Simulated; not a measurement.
A crystal relaxed with r2SCAN has space group I4/mmm (No. 139) and a = 3.867 Å, c = 6.393 Å.

| atom | site | x | y | z |
| --- | --- | --- | --- | --- |
| Ca | 2a | 0.0000 | 0.0000 | 0.0000 |
| Xx | 4e | 0.5000 | 0.5000 | 0.0979 |

With r2SCAN the valence top lies at Γ–M (0.85 of the way from Γ) and the conduction bottom at X, 1.66 eV higher; the smallest vertical gap, at X, is 2.72 eV. HSE06 gives an indirect gap of 2.61 eV, from M to X; the least direct gap is 3.75 eV at X. PBE0 gives an indirect gap of 3.35 eV, from Γ–M (0.85 of the way from Γ) to X; the least direct gap is 4.51 eV at X. Meshes: r2SCAN 10×10×10, HSE06 6×6×6, PBE0 6×6×6. r2SCAN's ε∞ is 3.4 along x and y, 4.4 along z.

Task: Which element is Xx?
A. Sn
B. Si
C. Pb
D. C

Result: D. Xx is C: CaC₂ (I4/mmm) from a database structure. Ca is surrounded by 10 C at 2.57–2.80 Å; C is surrounded by 1 C at 1.25 Å and 5 Ca at 2.57–2.80 Å.

No spin polarisation and no zero-point or thermal motion.

Where an edge lies off the special points, it is a point of the mesh or the k point where a search put PBE's edge or least direct gap, reused for the other functionals, whose own edges may lie a little apart.

The meshes of the hybrids are coarse, so their gaps aren't converged to the digits shown.

Cost: 8 timed runs behind this (inputs of 3 atoms) took 1.7 to 62 s of wall time each (median 6.9 s), on 2 threads of Arm Neoverse V2. Among them: PBE band structure, 2.1 s; PBE relaxation, 4.3 s; r2SCAN relaxation, 9.5 s; HSE06 single point, 45 s. The times give a sense of scale, and aren't a controlled comparison. The hosts were shared with other jobs. The program was a development build.
